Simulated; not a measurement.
Pressure against volume: NbN

```cif
data_structure
_symmetry_space_group_name_H-M 'P6_3/mmc'
_symmetry_Int_Tables_number 194
_cell_length_a 2.9670
_cell_length_b 2.9670
_cell_length_c 5.5380
_cell_angle_alpha 90.000
_cell_angle_beta 90.000
_cell_angle_gamma 120.000
_cell_volume 42.22
loop_
_atom_site_label
_atom_site_type_symbol
_atom_site_symmetry_multiplicity
_atom_site_Wyckoff_symbol
_atom_site_fract_x
_atom_site_fract_y
_atom_site_fract_z
_atom_site_occupancy
Nb1 Nb 2 c 0.33333 0.66667 0.25000 1
N1 N 2 a 0.00000 0.00000 0.00000 1
```

The runs use the primitive cell with vectors (2.967, 0.000, 0.000), (-1.484, 2.569, 0.000), (0.000, 0.000, 5.538) Å, to which the k mesh refers.

The cell comes from COD entry 1539168, which wasn't checked; take it as a given geometry.

Methods: DFT, LDA, all-electron LAPW, scalar-relativistic; DFT, LDA, PAW with the program's default frozen-core files, scalar-relativistic.

For LAPW: a Γ-centred 13×13×6 k mesh, Fermi–Dirac smearing of 0.03 eV, basis error target 0.5 meV/atom, no spin polarisation. PAW takes a cutoff of 420 eV at this cell (files made with PBE, cores remade for this functional). The runs share mesh, smearing and spin set-up. Plane-wave (PAW) pressures include the program's estimate of the Pulay term.

The cell above is scaled evenly, with fractional coordinates and shape held.

| V/V(cell) | V (Å³/atom) | P, LAPW (GPa) | P, PAW (GPa) |
| --- | --- | --- | --- |
| 0.9400 | 9.922 | 13.07 | 13.01 |
| 0.9600 | 10.133 | 4.73 | 4.68 |
| 0.9800 | 10.344 | -2.74 | -2.79 |
| 0.9900 | 10.449 | -6.19 | -6.23 |
| 1.0000 | 10.555 | -9.45 | -9.49 |
| 1.0100 | 10.661 | -12.53 | -12.58 |
| 1.0200 | 10.766 | -15.45 | -15.49 |
| 1.0400 | 10.977 | -20.83 | -20.87 |
| 1.0600 | 11.188 | -25.64 | -25.68 |

What do Birch–Murnaghan fits to the pressures give?

LAPW: V0 = 10.26 Å³/atom, B0 = 358 GPa, B0′ = 4.3; PAW: V0 = 10.26 Å³/atom, B0 = 359 GPa, B0′ = 4.3.

PAW's V0 lies -0.01 % from the all-electron value and its B0 0.0 %. With shape and internal coordinates held, B0 is an upper bound to the relaxed modulus.

Time and hardware: 18 timed runs behind this (inputs of 4 atoms) took 5.2 s to 1.9 min of wall time each (median 49 s), on one thread of Arm Neoverse V1 or Intel Xeon Platinum 8259CL (Skylake/Cascade Lake). Launch command: `dft run input.yaml --threads 1 --pin off --max-ram 4096MiB --backend cpu --events-out ev --progress --plain --runs-dir out`. The hosts were shared, so the times are rough. The program was a development build.
